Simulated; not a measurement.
Strain response of HfH₂

These are results of an electronic-structure code, DFT PBE, scalar-relativistic, plane waves, PAW, not measurements. (420 eV cutoff, 10×10×8 k-mesh, Gaussian smearing of 0.10 eV, no spin polarisation)

The relaxed crystal:

```yaml
crystal:
  lattice:
    - [3.49121, 0.00000, 0.00000]
    - [0.00000, 3.49121, 0.00000]
    - [0.00000, 0.00000, 4.30843]
  atoms:
    - { symbol: Hf, position: [0.00000, 0.00000, 0.00000] }
    - { symbol: Hf, position: [0.50000, 0.50000, 0.50000] }
    - { symbol: H, position: [0.00000, 0.50000, 0.25000] }
    - { symbol: H, position: [0.50000, 0.00000, 0.25000] }
    - { symbol: H, position: [0.50000, 0.00000, 0.75000] }
    - { symbol: H, position: [0.00000, 0.50000, 0.75000] }
```

Deformation: all cell vectors scaled alike, the atoms relaxed, all within the symmetry that the strain leaves. Energies are extrapolated to zero smearing. Stress is positive in compression, on the Cartesian axes of the cell above. On this cell's mesh the reference holds a stress of up to 0.46 GPa.

Spin–orbit coupling is left out, which can shift energies with elements as heavy as these.

Strains computed: -3.0, -2.0, -1.0, +1.0, +2.0, +3.0 %.

**Question.** At which strain does the energy stand 13.7 meV/atom over the relaxed crystal with σxx = -7.88, σyy = -7.88, σzz = -7.52 GPa?

**Answer.** +2.0 %.

Timing: 7 of the runs behind this (PBE single point; inputs of 6 atoms) took 7.1 to 9.5 s of wall time each (median 8 s), on one thread (processor not recorded). The program was a development build.
